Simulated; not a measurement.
# CaMgC2O6: a short molecular-dynamics run, part 2 of 2

What does CaMgC2O6 do over 60 steps of 3 fs under a Langevin thermostat at 2000 K? The cell is a database structure of 10 atoms, taken as it stands, without a relaxation.

DFT PBE, plane waves, PAW, scalar-relativistic, no spin polarisation. Earlier steps stand in the parts before.

## Step 4: The trajectory

One step in 5; energies are changes from step 0; msd is the mean square displacement from the start, the centre of mass held:

```
time (fs)  T (K)  potential energy change (meV/atom)  msd O (Å²)  msd Ca (Å²)  msd Mg (Å²)  msd C (Å²)
      0.0   1800                                 0.0       0.000        0.000        0.000       0.000
     15.0   1054                               174.4       0.047        0.022        0.006       0.025
     30.0   1393                               101.5       0.082        0.055        0.026       0.016
     45.0   1640                               164.6       0.097        0.073        0.016       0.067
     60.0   1184                               210.2       0.096        0.106        0.002       0.052
     75.0   1712                                98.1       0.088        0.101        0.041       0.035
     90.0   1514                                99.9       0.084        0.071        0.035       0.026
    105.0   1122                               166.7       0.065        0.071        0.019       0.041
    120.0   1225                               115.6       0.059        0.047        0.068       0.008
    135.0   1586                               140.8       0.059        0.018        0.074       0.033
    150.0   1990                                86.1       0.065        0.036        0.071       0.025
    165.0   1519                               120.9       0.111        0.125        0.105       0.039
    180.0    932                               188.1       0.150        0.213        0.110       0.045
```

time (fs), T (K) and a bar:
```
      0.0       1800 #######################
      9.0       1625 ##################
     15.0       1054 ###
     24.0       1544 ################
     30.0       1393 ############
     39.0       1657 ###################
     48.0       1694 ####################
     54.0       1625 ##################
     63.0       2030 #############################
     69.0       1223 ########
     78.0       1449 ##############
     87.0       1641 ###################
     93.0       1298 ##########
    102.0       1509 ###############
    111.0       1661 ###################
    117.0       1118 #####
    126.0       1632 ##################
    132.0       1031 ###
    141.0       1849 ########################
    150.0       1990 ############################
    156.0       2079 ##############################
    165.0       1519 ###############
    171.0       1745 #####################
    180.0        932
```

## Step 5: Frames from the trajectory

Positions (Å) and forces (eV/Å):

```xyz
10
Lattice="2.419 4.189 0.000 -2.419 4.189 0.000 0.000 -2.793 5.369" Properties=species:S:1:pos:R:3:forces:R:3 pbc="T T T" time_fs=24.0 T=1544 dE=1.1159
Ca   -0.089    0.091    0.181    1.375   -0.568   -1.381
Mg    0.020    2.664    2.701   -0.101    0.405    0.266
C     0.118   -0.147    3.937   -1.599    2.704   -0.585
C    -0.001    5.687    1.350   -3.411   -0.407   -0.430
O    -1.038    3.943    4.101   -0.603    0.535   -0.535
O    -0.484    1.259    4.006    1.255   -5.316   -0.360
O     1.811    2.985    3.688    0.369    2.361    1.118
O     1.089    1.678    1.337    0.983    0.008    0.488
O     0.413    4.539    1.083   -0.035   -1.851    1.342
O    -1.674    2.477    1.499    1.765    2.129    0.076
10
Lattice="2.419 4.189 0.000 -2.419 4.189 0.000 0.000 -2.793 5.369" Properties=species:S:1:pos:R:3:forces:R:3 pbc="T T T" time_fs=45.0 T=1640 dE=1.6455
Ca    0.020    0.195    0.273    0.693   -0.991   -0.965
Mg    0.099    2.679    2.775   -0.614    0.474    1.567
C     0.310   -0.234    3.968   -4.085    5.407    0.559
C     0.046    5.668    1.442   -4.966   -1.687    0.021
O    -0.871    3.978    4.191   -0.038   -0.187   -0.670
O    -0.548    1.045    4.035    3.170   -2.116   -0.728
O     1.961    3.003    3.743    0.028   -1.909    0.583
O     1.074    1.715    1.537    3.201   -0.746   -0.939
O     0.287    4.440    1.129    1.047    1.041    1.150
O    -1.621    2.445    1.602    1.563    0.715   -0.577
10
Lattice="2.419 4.189 0.000 -2.419 4.189 0.000 0.000 -2.793 5.369" Properties=species:S:1:pos:R:3:forces:R:3 pbc="T T T" time_fs=66.0 T=1915 dE=0.8686
Ca    0.172    0.242    0.368   -0.794   -2.167   -1.121
Mg    0.080    2.812    2.919    0.582   -0.776   -0.106
C     0.325   -0.253    4.004   -1.298    5.940   -0.233
C    -0.033    5.518    1.598   -1.130   -0.475   -0.464
O    -0.841    3.986    4.208    1.623   -1.457    0.383
O    -0.196    1.010    3.895   -1.040   -2.465    0.703
O     2.049    2.894    3.916   -0.839   -0.386    0.074
O     1.053    1.607    1.673    3.767   -0.311    0.184
O     0.380    4.279    1.436   -1.096    0.690    0.563
O    -1.589    2.239    1.524    0.227    1.407    0.016
10
Lattice="2.419 4.189 0.000 -2.419 4.189 0.000 0.000 -2.793 5.369" Properties=species:S:1:pos:R:3:forces:R:3 pbc="T T T" time_fs=90.0 T=1514 dE=0.9995
Ca    0.403    0.144    0.379   -0.281   -0.930   -0.051
Mg    0.124    2.797    3.056    1.476   -0.716   -1.361
C     0.384   -0.159    4.128   -1.046    5.356   -0.474
C     0.177    5.417    1.688   -2.671    1.929   -0.524
O    -0.776    3.941    4.292   -0.022    1.412    0.655
O    -0.249    1.182    3.959    1.131   -4.903    1.927
O     2.091    3.031    4.121   -1.972   -1.217   -0.324
O     1.338    1.624    1.826    0.674   -0.754    0.008
O     0.400    4.175    1.639    1.129   -0.822   -0.200
O    -1.397    2.121    1.396    1.581    0.644    0.344
10
Lattice="2.419 4.189 0.000 -2.419 4.189 0.000 0.000 -2.793 5.369" Properties=species:S:1:pos:R:3:forces:R:3 pbc="T T T" time_fs=114.0 T=1371 dE=0.9574
Ca    0.553   -0.080    0.390   -1.145   -0.101    0.554
Mg    0.246    2.485    3.003    0.047    1.873   -0.212
C     0.306   -0.112    4.303    0.821    6.227   -0.402
C     0.270    5.472    1.730   -2.728    1.194   -0.614
O    -0.837    4.154    4.308   -0.466   -1.499   -0.216
O    -0.315    1.219    4.275    1.016   -2.854    0.116
O     1.941    3.156    4.313   -0.937   -3.075   -0.213
O     1.397    1.643    1.732    1.685   -0.037   -0.082
O     0.511    4.278    1.702    0.887   -4.531    0.510
O    -1.211    2.089    1.541    0.819    2.803    0.561
10
Lattice="2.419 4.189 0.000 -2.419 4.189 0.000 0.000 -2.793 5.369" Properties=species:S:1:pos:R:3:forces:R:3 pbc="T T T" time_fs=135.0 T=1586 dE=1.4084
Ca    0.399   -0.255    0.393   -1.743    0.435    0.928
Mg    0.268    2.374    3.084    0.987    1.714    0.361
C     0.160   -0.001    4.403    2.940   -5.000    0.211
C     0.386    5.410    1.763   -0.607    2.515    0.970
O    -1.000    4.093    4.315    2.798    0.176   -0.734
O    -0.287    1.151    4.530   -2.205    2.015   -0.740
O     2.005    3.006    4.456   -2.333    1.386   -0.461
O     1.562    1.678    1.655    1.174   -2.416   -0.056
O     0.704    4.151    1.864    0.467    3.525   -0.357
O    -1.169    2.359    1.804   -1.477   -4.348   -0.123
10
Lattice="2.419 4.189 0.000 -2.419 4.189 0.000 0.000 -2.793 5.369" Properties=species:S:1:pos:R:3:forces:R:3 pbc="T T T" time_fs=156.0 T=2079 dE=0.8084
Ca    0.128   -0.387    0.460    0.840    0.105    0.320
Mg    0.439    2.265    3.188    0.045    1.309    0.258
C     0.321   -0.207    4.529    1.498   -3.690   -1.282
C     0.447    5.478    1.924    1.813   -0.010   -1.591
O    -0.764    3.858    4.209   -3.378   -0.251    0.797
O    -0.161    0.917    4.687   -0.266    3.363   -0.126
O     1.869    2.983    4.663    1.987   -0.288   -0.939
O     1.601    1.434    1.600    1.003    0.900    1.384
O     0.982    4.331    2.004   -0.446   -1.601    0.947
O    -1.054    2.268    1.909   -3.097    0.162    0.233
10
Lattice="2.419 4.189 0.000 -2.419 4.189 0.000 0.000 -2.793 5.369" Properties=species:S:1:pos:R:3:forces:R:3 pbc="T T T" time_fs=180.0 T=932 dE=1.8815
Ca   -0.012   -0.437    0.570    1.277   -0.997    0.091
Mg    0.600    2.147    3.283   -0.563    1.548   -1.070
C     0.433   -0.385    4.497    3.958   -5.126   -0.220
C     0.611    5.441    1.888    2.267    1.607    2.694
O    -0.699    3.352    4.224   -2.935    3.183    1.311
O     0.237    0.857    4.692   -1.166   -1.521    0.452
O     2.054    2.739    4.703   -0.251    3.273   -1.222
O     1.847    1.503    1.723   -6.798   -0.764   -1.064
O     1.105    4.371    2.315    0.905   -2.671   -0.310
O    -1.111    2.313    1.913    3.308    1.469   -0.662
```

## Step 6: Outcome

The summary covers parts 1 to 2.

```
                             quantity                                    value
                               length                         60 steps of 3 fs
     temperature, first and last step                           1800 and 932 K
             temperature, second half          mean 1561 K, from 932 to 2079 K
        potential energy, second half             +109 meV/atom from the start
mean square displacement, second half  O 0.080, Ca 0.074, Mg 0.068, C 0.028 Å²
```

**Reading.** Against a set 2000 K the second half averages 1561 K with a spread of 309 K (in equilibrium 10 atoms would scatter by about 516 K, over a far longer run); 109 meV/atom has gone into potential energy, and a thermostat that acts over some 100 fs has not made it up in 180 fs. The farthest move is 0.52 Å against a mean nearest distance of 1.2 Å: a large displacement, and the run is too short to tell whether atoms leave their places. Settings off the usual here: kpoints.mp_grid.grid. Averages from a run of 180 fs with 10 atoms are rough.

The run behind this (10 atoms in its input) took 6.6 min of wall time on 2 threads of Intel Xeon Platinum 8488C (Sapphire Rapids), with a peak memory of 0.64 GiB. Launch command: `dft run input.yaml --threads 2 --pin off --max-ram 2560MiB --backend cpu --events-out ev --progress --plain --runs-dir out`. The host was shared with other jobs. The program was a development build.
